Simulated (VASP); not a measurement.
Here is a VASP 6.6.1 calculation.

File INCAR:

```
SYSTEM = AgBr
PREC = Accurate
ENCUT = 520
EDIFF = 1E-6
ISMEAR = 0
SIGMA = 0.05
LREAL = .FALSE.
LASPH = .TRUE.
NELM = 60
ALGO = Fast
ISIF = 2
LWAVE = .FALSE.
LCHARG = .FALSE.
MAGMOM = 0 0 0 0 0 0
LORBIT = 11
LSORBIT = .TRUE.
GGA_COMPAT = .FALSE.
LMAXMIX = 4
GGA = PE
IVDW = 4
NBANDS = 30
```

KPOINTS

```
regular mesh
0
G
  6 6 6
  0 0 0
```

File POSCAR:

```
AgBr
1.0
    0.0000000000      2.9447324780      2.9447324780
    2.9447324780      0.0000000000      2.9447324780
    2.9447324780      2.9447324780      0.0000000000
Ag Br
1 1
Cartesian
    0.0000000000      0.0000000000      0.0000000000
    2.9447324780      2.9447324780      2.9447324780
```

Contents of KPOINTS_OPT:

```
path GXWKGLUWLK,UX
10
line-mode
reciprocal
 0.0000000000  0.0000000000  0.0000000000  G
 0.5000000000  0.0000000000  0.5000000000  X

 0.5000000000  0.0000000000  0.5000000000  X
 0.5000000000  0.2500000000  0.7500000000  W

 0.5000000000  0.2500000000  0.7500000000  W
 0.3750000000  0.3750000000  0.7500000000  K

 0.3750000000  0.3750000000  0.7500000000  K
 0.0000000000  0.0000000000  0.0000000000  G

 0.0000000000  0.0000000000  0.0000000000  G
 0.5000000000  0.5000000000  0.5000000000  L

 0.5000000000  0.5000000000  0.5000000000  L
 0.6250000000  0.2500000000  0.6250000000  U

 0.6250000000  0.2500000000  0.6250000000  U
 0.5000000000  0.2500000000  0.7500000000  W

 0.5000000000  0.2500000000  0.7500000000  W
 0.5000000000  0.5000000000  0.5000000000  L

 0.5000000000  0.5000000000  0.5000000000  L
 0.3750000000  0.3750000000  0.7500000000  K

 0.6250000000  0.2500000000  0.6250000000  U
 0.5000000000  0.0000000000  0.5000000000  X
```

Potentials or basis: VASP PAW PBE potentials, release 64 (Ag, Br).

Run with:

```console
$ cat potpaw_PBE.64/Ag/POTCAR potpaw_PBE.64/Br/POTCAR > POTCAR
$ mpirun -np 1 vasp_ncl > vasp.out
```

(1) Predict the pressure.

(2) Predict the dispersion energy per atom.

(3) What does it give for the Hirshfeld charges?

Results:

(1) -3.6 GPa.

(2) -0.338 eV.

(3) Ag +0.18; Br -0.18 e.

Timing: the VASP run behind this (2 atoms in its input) needed 4 min of wall time on one MPI rank of Intel Xeon Platinum 8488C (Sapphire Rapids). The host was shared with other jobs.
